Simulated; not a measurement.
Level of theory: DFT PBE, scalar-relativistic, plane waves, PAW.

Structure of NaAu$_{2}$:

```yaml
crystal:
  lattice:
    - [0.00000, 3.97009, 3.97009]
    - [3.97009, 0.00000, 3.97009]
    - [3.97009, 3.97009, 0.00000]
  atoms:
    - { symbol: Na, position: [0.50000, 0.50000, 0.50000] }
    - { symbol: Na, position: [0.75000, 0.75000, 0.75000] }
    - { symbol: Au, position: [0.12500, 0.12500, 0.12500] }
    - { symbol: Au, position: [0.62500, 0.12500, 0.12500] }
    - { symbol: Au, position: [0.12500, 0.12500, 0.62500] }
    - { symbol: Au, position: [0.12500, 0.62500, 0.12500] }
```

Plane waves to 420 eV, a k mesh through Γ of 8×8×8 on the computed 6-atom cell and Gaussian smearing (0.10 eV); no spin polarisation.

Levels along Γ–X–U | K–Γ–L–W–X, in eV from the Fermi level, sorted by energy at each point. Points in fractions of the primitive reciprocal vectors: Γ (0.000 0.000 0.000), X (0.500 0.000 0.500), U (0.625 0.250 0.625), K (0.375 0.375 0.750), L (0.500 0.500 0.500), W (0.500 0.250 0.750).
```tsv
point	k (1/Å, with 2π)	band 44	band 45	band 46	band 47	band 48	band 49	band 50
Γ	0.000	-1.38	-1.38	0.27	1.18	1.18	1.18	3.31
-	0.113	-1.48	-1.47	0.02	1.10	1.10	1.14	3.00
-	0.226	-1.73	-1.71	-0.59	0.94	0.94	1.03	2.56
-	0.339	-2.10	-2.04	-1.33	0.80	0.80	0.92	2.09
-	0.452	-2.50	-2.38	-2.09	0.70	0.70	0.83	1.67
-	0.565	-2.80	-2.80	-2.65	0.63	0.63	0.79	1.33
-	0.678	-2.90	-2.86	-2.79	0.60	0.60	0.81	1.08
X	0.791	-2.92	-2.84	-2.84	0.59	0.59	0.91	0.91
-	0.831	-2.92	-2.84	-2.83	0.36	0.59	0.91	1.14
-	0.871	-2.92	-2.84	-2.80	0.04	0.60	0.92	1.50
-	0.911	-2.92	-2.83	-2.76	-0.27	0.62	0.94	1.88
-	0.951	-2.91	-2.83	-2.71	-0.56	0.65	0.96	2.27
-	0.991	-2.91	-2.82	-2.66	-0.82	0.68	1.00	2.67
-	1.031	-2.92	-2.80	-2.59	-1.05	0.72	1.03	3.08
U	1.071	-2.95	-2.79	-2.52	-1.24	0.77	1.08	3.49
K	1.071	-2.95	-2.79	-2.52	-1.24	0.77	1.08	3.49
-	1.191	-2.85	-2.69	-2.27	-1.45	0.95	1.24	4.75
-	1.311	-2.50	-2.42	-2.02	-1.27	1.22	1.40	3.92
-	1.431	-2.25	-1.94	-1.80	-0.87	1.52	1.57	3.13
-	1.551	-1.98	-1.62	-1.41	-0.33	1.51	2.00	2.41
-	1.671	-1.71	-1.49	-0.75	0.29	1.35	1.80	2.50
-	1.790	-1.48	-1.41	-0.04	0.89	1.17	1.35	2.99
Γ	1.910	-1.38	-1.38	0.27	1.18	1.18	1.18	3.31
-	2.008	-1.48	-1.38	0.05	0.99	1.24	1.24	3.17
-	2.106	-1.75	-1.38	-0.63	0.81	1.36	1.36	2.95
-	2.204	-2.10	-1.48	-1.38	0.74	1.51	1.51	2.73
-	2.302	-2.45	-2.33	-1.38	0.69	1.64	1.64	2.51
-	2.400	-2.69	-2.69	-1.38	0.66	1.76	1.76	2.32
-	2.498	-2.79	-2.79	-1.38	0.64	1.86	1.86	2.17
L	2.596	-2.81	-2.81	-1.38	0.64	1.93	1.93	2.09
-	2.676	-2.81	-2.80	-1.44	0.38	1.55	1.77	2.42
-	2.756	-2.80	-2.76	-1.60	-0.14	1.07	1.85	2.75
-	2.836	-2.79	-2.71	-1.83	-0.64	0.60	2.09	3.01
-	2.915	-2.75	-2.73	-2.06	-0.99	0.14	2.40	3.23
-	2.995	-2.89	-2.68	-2.18	-1.16	-0.27	2.75	3.42
-	3.075	-2.97	-2.56	-2.28	-1.12	-0.63	3.14	3.60
W	3.155	-3.00	-2.41	-2.41	-0.93	-0.93	3.51	3.51
-	3.212	-2.99	-2.45	-2.45	-0.87	-0.87	3.21	3.21
-	3.268	-2.98	-2.54	-2.54	-0.72	-0.72	2.77	2.77
-	3.325	-2.96	-2.64	-2.64	-0.50	-0.50	2.34	2.34
-	3.381	-2.95	-2.73	-2.73	-0.23	-0.23	1.92	1.92
-	3.438	-2.94	-2.79	-2.79	0.06	0.06	1.52	1.52
-	3.494	-2.93	-2.83	-2.83	0.37	0.37	1.15	1.15
X	3.551	-2.92	-2.84	-2.84	0.59	0.59	0.91	0.91
```

Spin-orbit coupling is left out, which matters for the bands of heavy elements.

Cost: 1 run of about 1.1 core-minutes, on Arm Neoverse V2 (shared hosts).